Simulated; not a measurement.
Simulated. Plane-wave DFT: an element X is put into a periodic supercell of the crystal below and the atoms relax. X is one of the candidates, and is told by the neutral defect's formation energy over the elements (uncorrected), its moments where the run had spin, and its relaxed neighbours, eight at most.

```
cell
1.0
    -3.3388    3.3388    3.0117
     3.3388   -3.3388    3.0117
     3.3388    3.3388   -3.0117
Zr Si O
2 2 8
Direct
  0.0000 0.0000 0.0000
  0.7500 0.2500 0.5000
  0.5000 0.5000 0.0000
  0.2500 0.7500 0.5000
  0.1359 0.3197 0.8162
  0.0697 0.7534 0.6838
  0.0697 0.3859 0.3162
  0.5034 0.3197 0.1838
  0.6803 0.4966 0.8162
  0.6141 0.9303 0.6838
  0.2466 0.9303 0.3162
  0.6803 0.8641 0.1838
```

| quantity | value |
| --- | --- |
| host atoms in supercell | 36 |
| functional | PBE |
| wave cutoff | 420 eV |
| k mesh | 2, 2, 2 |
| k shift | 0, 0, 0 mesh steps |
| gaussian smearing | 0.02 eV |
| start displacement | 0 angstrom |
| electrons started on | no chosen atoms |
| candidate elements | Li, P, Mn, Nb, In, Hf |
| found formation energy | -0.124 eV |
| found largest move from host sites | 0.008 angstrom |

| supercell vector | supercell times a (host cell vectors) | supercell times b (host cell vectors) | supercell times c (host cell vectors) |
| --- | --- | --- | --- |
| A | 1 | 0 | 1 |
| B | 0 | -1 | -1 |
| C | 1 | 2 | 0 |

```csv
change element,change kind,change place a (host cell vectors),change place b (host cell vectors),change place c (host cell vectors)
X,on Zr,1,1,0
```

| found neighbour element | found neighbour distance (angstrom) |
| --- | --- |
| O | 2.149 |
| O | 2.149 |
| O | 2.149 |
| O | 2.149 |
| O | 2.276 |
| O | 2.276 |
| O | 2.276 |
| O | 2.276 |

Task: Which element is X?

Result: Hf.

Caveats: the atoms kept the symmetry of the start, so a distorted state could lie lower; the supercell is small.

Run times: 4 timed runs behind this (inputs of 12 to 36 atoms) took 2.3 to 18 s of wall time each, on 8 threads of Arm Neoverse V1. Among them: PBE single point (36 atoms), 2.3 s; PBE relaxation (36 atoms), 9.8 s; PBE cell relaxation (12 atoms), 18 s. Launch command: `dft run input.yaml --threads 8 --pin off --max-ram 16384MiB --backend cpu --events-out ev --progress --plain --runs-dir out`. The times give a sense of scale, and aren't a controlled comparison. The machines were shared, so the times are rough. The program was a development build.
